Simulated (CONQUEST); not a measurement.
**TiC under changes of volume**

One of the cells (10.158 Å³/atom); the others are scaled copies at fixed shape and fractional positions:

```
CELL_PARAMETERS angstrom
3.06279 0.00000 0.00000
0.00000 3.06279 0.00000
0.00000 0.00000 4.33144
ATOMIC_POSITIONS crystal
Ti 0.00000 0.00000 0.00000
Ti 0.50000 0.50000 0.50000
C 0.00000 0.00000 0.50000
C 0.50000 0.50000 0.00000
```

The cell is a database's computed one.

```yaml
Program: CONQUEST 1.3
Functional: PBE
Potentials_or_basis: PseudoDojo NC PBE, DZP, grid of 32 × 32 × 48 points
k_mesh: 9 × 9 × 6
Occupations: fermi-dirac, width 0.05 eV
Spin: no spin polarisation
```

```tsv
volume (Å³/atom)	energy over the lowest point (meV/atom)	pressure (GPa)
9.548	?	?
9.752	19.20	13.8
9.955	5.79	7.4
10.158	0.00	1.9
10.361	0.16	-2.3
10.564	6.70	-7.6
10.767	18.73	-11.2
```

What does the run at 9.548 Å³/atom give?

Energy over the lowest point 40.37 meV/atom; pressure 20.0 GPa.

Worked out: A Birch-Murnaghan fit of order 3 (a polynomial in V^(-2/3)) to the other rows has its minimum at 10.24 Å³/atom with B0 = V·E''(V) = 252 GPa and B' = 3.2. It gives 40.27 meV/atom at 9.548 Å³/atom, against the run's 40.37, and -dE/dV = 19.8 GPa, against 20.0.

Energies are extrapolated to zero smearing.

Caveats: the basis of atomic orbitals isn't converged, which shifts pressures, moduli and gaps; the run breaks the cell's symmetry a little (some runs).

Run times: 7 timed runs behind this (PBE equation of state) needed 2.3 to 2.8 min of wall time each (median 2.7 min), on one thread of Intel Xeon 6975P-C (Granite Rapids). Launch command: `OMP_NUM_THREADS=1 Conquest`. The hosts were shared with other jobs.
